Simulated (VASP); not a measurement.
# Iodides: optical spectrum of independent particles

PBE, independent-particle dielectric function, VASP 6.6.1. Cutoff, mesh and other numerical settings are chosen for each system.

| System | Space group | k mesh | ε at zero frequency, electronic | Direct gap on the mesh (eV) |
|---|---|---|---|---|
| MgI₂ | P-3m1 | 6 × 6 × 4 | 4.95 | 3.63 |
| KI | Cmcm | 4 × 4 × 2 | 3.07 | 3.74 |
| CuI | P4/nmm | 6 × 6 × 4 | 6.32 | 1.62 |
| CuI | P-3m1 | 6 × 6 × 4 | 6.26 | 1.68 |
| CuI | Cmcm | 6 × 6 × 8 | 5.85 | 1.03 |
| CsSnI₃ | Pm-3m | 8 × 8 × 8 | 17.24 | 0.31 |
| PbI₂ | P-3m1 | 8 × 8 × 6 | 7.05 | 2.21 |

Limits: Spin-orbit coupling is left out, which matters most with heavy elements; the pull between electron and hole is left out; ε is a mean over the tensor's diagonal, which can differ by direction outside cubic crystals; the onset follows the functional's gap, which semilocal functionals make too small; the meshes are coarse for spectra: peaks stand apart that denser ones merge, and ε at zero frequency can come out too high, most of all with small gaps; not each row is the stable structure of its compound or element.

## Input for PbI₂ (P-3m1)

INCAR:
```
ALGO = Normal
CSHIFT = 0.1
EDIFF = 1E-7
ENCUT = 280
GGA = PE
ISMEAR = 0
KPAR = 4
LASPH = T
LCHARG = F
LOPTICS = T
LWAVE = T
NBANDS = 34
NEDOS = 2000
PREC = Accurate
SIGMA = 0.02
```

KPOINTS:
```
k-points
0
Gamma
  8 8 6
```

POSCAR:
```
PbI2
1.0
    4.5550000000      0.0000000000      0.0000000000
   -2.2775000000      3.9447457142      0.0000000000
    0.0000000000      0.0000000000      6.9770000000
Pb I
1 2
Direct
    0.0000000000      0.0000000000      0.0000000000
    0.6666666667      0.3333333333      0.7350000000
    0.3333333333      0.6666666667      0.2650000000
```

Commands:
```
cat potpaw_PBE.64/Pb_d/POTCAR potpaw_PBE.64/I/POTCAR > POTCAR
mpirun -np 4 vasp_std > vasp.out
```

Time and hardware: 7 timed runs behind this (inputs of 3 to 5 atoms) needed 3.8 to 33 s of wall time each (median 25 s), on 4 MPI ranks of AMD EPYC 9R45 (Zen 5) or Intel Xeon 6975P-C (Granite Rapids). The hosts were shared with other jobs, which can slow a run.
